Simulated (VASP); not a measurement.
CaPd:

```
CELL_PARAMETERS angstrom
3.50569 0.00000 0.00000
0.00000 3.50569 0.00000
0.00000 0.00000 3.50569
ATOMIC_POSITIONS crystal
Pd 0.50000 0.50000 0.50000
Ca 0.00000 0.00000 0.00000
```

The cell comes from a database or a generator and needn't be the stable form of this composition.

```yaml
Program: VASP 6.6.1
Task: single point
Functional: PBE
Potentials_or_basis: VASP PAW PBE potentials, release 64 (Pd, Ca_sv)
Cutoff: 520 eV
k_mesh: 8 × 8 × 8
Occupations: fermi-dirac, width 0.05 eV
Spin: no spin polarisation
```

On this cell: pressure 2.0 GPa; largest force zero by symmetry; band gap on the k mesh none (metal or under the smearing width).

The same run follows on a disturbed copy (atoms moved at random, drawn with an rms of 0.05 Å):

```
CELL_PARAMETERS angstrom
3.50569 0.00000 0.00000
0.00000 3.50569 0.00000
0.00000 0.00000 3.50569
ATOMIC_POSITIONS crystal
Pd 0.50538 0.51228 0.50020
Ca 0.00224 0.98638 0.01430
```

**Question.** What does the disturbed cell give?

**Answer.** The energy (extrapolated to zero smearing) moves by +7.2 meV/atom; pressure 2.1 GPa; largest force 0.280 eV/Å; band gap on the k mesh none (metal or under the smearing width).

Forces in eV/Å, atoms in the order of the input:
```
Pd  -0.030 -0.244  0.134
Ca   0.030  0.244 -0.134
```

Stress tensor (GPa, compression positive):
```
 2.22  0.02 -0.01
 0.02  2.04 -0.11
-0.01 -0.11  2.17
```

Run times: of two timed runs behind this (PBE single point; inputs of 2 atoms), the shorter needed 40 s of wall time and the longer 3.6 min, on one MPI rank of AMD EPYC 7R13 (Zen 3). Launch command: `mpirun -np 1 vasp_std > vasp.out`. The hosts were shared with other jobs, which can slow a run.
